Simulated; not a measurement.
# B2Ru: further runs on the relaxed cell

The task here is to estimate one member of a computed series from the others.

Method: DFT PBEsol, scalar-relativistic, plane waves, PAW.

1 further run of the same task is left out (set aside as unsound or not needed).

## Starting point

Symmetry: Pmmn, No. 59, orthorhombic system. Conventional cell: a = 2.852 Å, b = 4.623 Å, c = 4.023 Å, α = 90.00°, β = 90.00°, γ = 90.00°. B (site symmetry m) has 3 B at 1.82 to 1.87 Å and 4 Ru at 2.16 to 2.26 Å in its first shell of neighbours. Ru (site symmetry mm2) has 8 B at 2.16 to 2.26 Å in its first shell of neighbours.

Structure file:

```cif
data_structure
_symmetry_space_group_name_H-M 'Pmmn:1'
_symmetry_Int_Tables_number 59
_cell_length_a 2.8523
_cell_length_b 4.6230
_cell_length_c 4.0230
_cell_angle_alpha 90.000
_cell_angle_beta 90.000
_cell_angle_gamma 90.000
_cell_volume 53.05
loop_
_atom_site_label
_atom_site_type_symbol
_atom_site_symmetry_multiplicity
_atom_site_Wyckoff_symbol
_atom_site_fract_x
_atom_site_fract_y
_atom_site_fract_z
_atom_site_occupancy
B1 B 4 e 0.00000 0.80369 0.36260 1
Ru1 Ru 2 a 0.00000 0.00000 0.84875 1
```

This cell was relaxed beforehand with the same method: volume 8.84 Å³/atom, gap on the mesh none (metal).

Set-up of the first run:

input.yaml reads:

```yaml
crystal:
  lattice:
    - [2.8522732335, 0.0, 0.0]
    - [0.0, 4.6230258768, 0.0]
    - [0.0, 0.0, 4.0230446528]
  atoms:
    - { symbol: B, position: [0.0, 0.8036906126, 0.3625994578] }
    - { symbol: B, position: [0.0, 0.1963093874, 0.3625994578] }
    - { symbol: B, position: [0.5, 0.3036906126, 0.6374005422] }
    - { symbol: B, position: [0.5, 0.6963093874, 0.6374005422] }
    - { symbol: Ru, position: [0.0, 0.0, 0.848753621] }
    - { symbol: Ru, position: [0.5, 0.5, 0.151246379] }
basis:
  ecutwfc: 420
kpoints:
  mp_grid: { grid: [12, 8, 10] }
  band_path:
    path:
      - [[0.0, 0.0, 0.0], [0.5, 0.0, 0.0], [0.5, 0.5, 0.0], [0.0, 0.5, 0.0], [0.0, 0.0, 0.0], [0.0, 0.0, 0.5], [0.5, 0.0, 0.5], [0.5, 0.5, 0.5], [0.0, 0.5, 0.5], [0.0, 0.0, 0.5]]
      - [[0.5, 0.0, 0.0], [0.5, 0.0, 0.5]]
      - [[0.0, 0.5, 0.0], [0.0, 0.5, 0.5]]
      - [[0.5, 0.5, 0.0], [0.5, 0.5, 0.5]]
    npoints: 14
hamiltonian:
  xc: pbesol
scf:
  occupations: { method: gaussian, width: 0.1 }
  n_extra_bands: 15
output:
  forces: true
  stress: true
  eigenvalues: true
  populations: true
  dos: { projected: true, de: 0.02, nscf_kmesh: { grid: [18, 12, 15] } }
  bader: true
  write_density: true
  write_potential: true
  elf: true
  volumetric_format: npy
```

On the command line:

```bash
dft run input.yaml --threads 2 --pin off --max-ram 5120MiB --backend cpu --events-out ev --progress --plain --runs-dir out
```

Among the steps run: Electronic structure at the relaxed geometry; The cell scaled to 0.97 of its volume; Point at V/V0 = 1.03; The cell scaled to 0.94 of its volume; Volume × 1.06.

One table of the session follows, with a row left open; its other results are not shown here.

It belongs to the step «Fit of the equation of state». 

```
volume (Å³/atom)  energy above the lowest point (meV/atom)  pressure (GPa)
           8.311                                      33.1           21.11
           8.576                                         ?               ?
           8.841                                       0.0           -0.01
           9.107                                       7.1           -8.35
           9.372                                      26.9          -15.46
```

Q: Estimate the row for volume (Å³/atom) = 8.576 from the others.

Worked estimate for «energy above the lowest point (meV/atom)». A straight line through the neighbours (8.311, 33.1) and (8.841, 0.0) gives 33.1 + (0.0 − 33.1) × (8.576 − 8.311) / (8.841 − 8.311) = 16.5; a parabola fitted to 3 rows on both sides gives 8.7.

As computed: energy above the lowest point (meV/atom): 7.9; pressure (GPa): 9.73. In «energy above the lowest point (meV/atom)» the line misses by +8.6 and the parabola by +0.8.

Wall-clock times with 6 atoms in the input, where recorded: PBEsol fixed-volume relaxation (4 runs), 34 to 47 s each; PBEsol single point, 59 s. They ran on 2 threads of Intel Xeon Platinum 8375C (Ice Lake). This isn't a like-for-like benchmark. The hosts were shared, so the times are rough. The program was a development build.
